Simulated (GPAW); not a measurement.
Runs of GPAW 26.7.0 on HgS (Metacinnabar). The structure is cubic, space group F-43m (No. 216). Conventional cell: a = 5.852 Å, b = 5.852 Å, c = 5.852 Å, α = 90.00°, β = 90.00°, γ = 90.00°. Around Hg (site symmetry -43m) lie 4 S at 2.53 Å. Around S (site symmetry -43m) lie 4 Hg at 2.53 Å. Measurements of this composition are mostly on another form, of space group No. 152.

| task | level | potentials or basis | cell | k mesh | cutoff (eV) | smearing | response ecut | kernel | over volumes | N frequencies | maxiter | other keys | mesh quality | gap on the mesh (eV) | pressure (GPa) |
| --- | --- | --- | --- | --- | --- | --- | --- | --- | --- | --- | --- | --- | --- | --- | --- |
| single point | PBE | GPAW PAW data sets (gpaw-data 1.2.1), pw | atoms moved at random, drawn with an rms of 0.05 Å | 8 × 8 × 8 | 600 | fermi-dirac 0.05 eV | - | - | - | - | 150 | - | not flagged | none | 4.9 |
| single point | PBE | GPAW PAW data sets (gpaw-data 1.2.1), pw | as given | 6 × 6 × 6 | 450 | fermi-dirac 0.01 eV | - | - | - | - | 150 | - | not flagged | none | 4.4 |
| eps q | PBE | GPAW PAW data sets (gpaw-data 1.2.1), newer versions, pw | as given | 6 × 6 × 6 | 400 | fermi-dirac 0.05 eV | 80 eV | RPA | - | - | 150 | - | not flagged | none | - |
| single point | PBE | GPAW PAW data sets (gpaw-data 1.2.1), pw | as given | 8 × 8 × 8 | 600 | fermi-dirac 0.05 eV | - | - | - | - | 150 | - | not flagged | none | (a) |
| single point | PBE | GPAW PAW data sets (gpaw-data 1.2.1), pw | volume scaled by 1.04 | 6 × 6 × 6 | 500 | fermi-dirac 0.01 eV | - | - | - | - | 150 | - | not flagged | none | 2.1 |

Alike in all rows: no spin polarisation.

Q: Estimate the missing entries.

A: (a) 4.8.

Caveats: the cutoff is short for stress and forces, so pressures can be off by a GPa or more (some runs).

A k mesh can miss the band edges, and the runs leave out spin-orbit coupling on Hg.

A gap of «none» marks a metal or a gap under the smearing width.

Timing: 5 timed runs behind this (inputs of 2 atoms) took 9.3 s to 5.4 min of wall time each (median 20 s), on one thread of Arm Neoverse N1 or Arm Neoverse V1. The hosts were shared, so the times are rough.
